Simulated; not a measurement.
This script for the Python package of the program (0.2.0) starts 4 runs on SnS, space group Cmcm. What input does the engine get in each?

`kconv_sns.py`
```python
'''Convergence of SnS with the k-point mesh.'''

import warnings

import dft
from tabulate import tabulate

warnings.simplefilter('ignore', dft.DeckWarning)

system = (
    dft.Lattice.of([2.074, -5.74, 0.0], [2.074, 5.74, 0.0], [0.0, 0.0, 4.177])
    .atom('Sn', [0.88, 0.12, 0.25])
    .atom('Sn', [0.12, 0.88, 0.75])
    .atom('S', [0.651, 0.349, 0.25])
    .atom('S', [0.349, 0.651, 0.75])
)

model = (
    system.calculation()
    .occupations('Fixed')  # no smearing
    .functional(dft.Functional.PBESOL, dispersion='D4')
    .basis(420)
)

rows = []
for value in [1.0, 0.6, 0.4, 0.3]:
    rep = model.kpoints(spacing=value).run().report
    rows.append((value, rep['free_energy_ev'] / len(rep['lattice']['sites']), rep['n_iterations'], rep['n_kpoints']))

print(tabulate(rows, headers=['spacing (1/A)', 'F/atom (eV)', 'iterations', 'k-points'], floatfmt='.4f', tablefmt='simple'))

# differences from the last row
for row in rows[:-1]:
    shift = 1000 * (row[1] - rows[-1][1])
    print(f'{row[0]}: {shift:+.2f} meV/atom' + ('  (within 5 meV)' if abs(shift) < 5 else ''))
```

Run 1:
```yaml
crystal:
  lattice:
    - [2.074, -5.74, 0.0]
    - [2.074, 5.74, 0.0]
    - [0.0, 0.0, 4.177]
  atoms:
    - { symbol: Sn, position: [0.88, 0.12, 0.25] }
    - { symbol: Sn, position: [0.12, 0.88, 0.75] }
    - { symbol: S, position: [0.651, 0.349, 0.25] }
    - { symbol: S, position: [0.349, 0.651, 0.75] }
basis:
  ecutwfc: 420.0
kpoints:
  mp_grid:
    kspacing: 1.0
hamiltonian:
  xc: pbesol
  dispersion: d4
scf:
  occupations:
    method: fixed
```

Run 2, against run 1:
```diff
-    kspacing: 1.0
+    kspacing: 0.6
```

Run 3, against run 1:
```diff
-    kspacing: 1.0
+    kspacing: 0.4
```

Run 4, against run 1:
```diff
-    kspacing: 1.0
+    kspacing: 0.3
```

```console
$ python kconv_sns.py
  spacing (1/A)    F/atom (eV)    iterations    k-points
---------------  -------------  ------------  ----------
         1.0000     -3417.8125             7           6
         0.6000     -3417.9848             6           8
         0.4000     -3417.9906             6          27
         0.3000     -3417.9887             6          52
1.0: +176.25 meV/atom
0.6: +3.90 meV/atom  (within 5 meV)
0.4: -1.88 meV/atom  (within 5 meV)
```

From a spacing of 0.6 (3×3×3) on it stays within 5 meV an atom of the value at a spacing of 0.3 (6×6×6); the first row (a spacing of 1.0 (2×2×2)) is off by 176.2 meV and the last but one by 1.88 meV. It goes up and down, since the sum over k-points isn't variational.

Of the deposited cell: it was measured well above room temperature. This is a high-temperature or high-pressure form, not the ambient phase. The starting cell is as deposited in a crystallographic database; the results hold for this polymorph, which needn't be the stable one. Shifts are counted from the finest mesh, which is itself no proven limit. Timing: 9.8 s on 1 thread of Intel(R) Xeon(R) Processor @ 2.30GHz (shared host), peak memory 0.58 GiB.
